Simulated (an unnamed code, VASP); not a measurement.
# CaF2 in VASP and in the unnamed code

```
Ca F
1.0
     0.14198    2.80405    2.80405
     2.80405    0.14198    2.80405
     2.80405    2.80405    0.14198
Ca F
1 2
Direct
  0.00000 0.00000 0.00000
  0.25000 0.25000 0.25000
  0.75000 0.75000 0.75000
```

Alike in both runs: task single point; functional r2SCAN; k mesh 8 × 8 × 8; occupations gaussian, width 0.05 eV; no spin polarisation.

|  | VASP | unnamed code |
| --- | --- | --- |
| version | VASP 6.6.1 | unnamed code |
| potentials or method | VASP PAW PBE potentials, release 64 (Ca_sv, F) | scalar-relativistic, plane waves, PAW |
| plane-wave cutoff (eV) | 520 | 500 |
| valence electrons in the cell | 24 | 24 |

|  | VASP | unnamed code | unnamed code less VASP |
| --- | --- | --- | --- |
| gap on the k mesh at the Fermi level (eV) | 7.96 | 7.97 | +0.012 |
| least direct gap on the mesh (eV) | 8.15 | 8.16 | +0.012 |
| pressure (GPa) | 0.1 | -0.5 | -0.59 |
| largest component of the traceless stress (GPa) | 1.85 | 1.68 | -0.177 |
| rms of the force components (eV/Å) | 0.083 | 0.069 | -0.0141 |

Atom by atom the forces differ by 0.014 eV/Å (rms over components). With one functional, cell and mesh, what is left measures potentials, basis and numerics.

Caveats: the PAW data sets were made with another functional, which shifts forces and pressure a little (VASP). A k mesh can miss the band edges. r2SCAN opens gaps a little over a GGA but as a rule still falls short of measured ones.
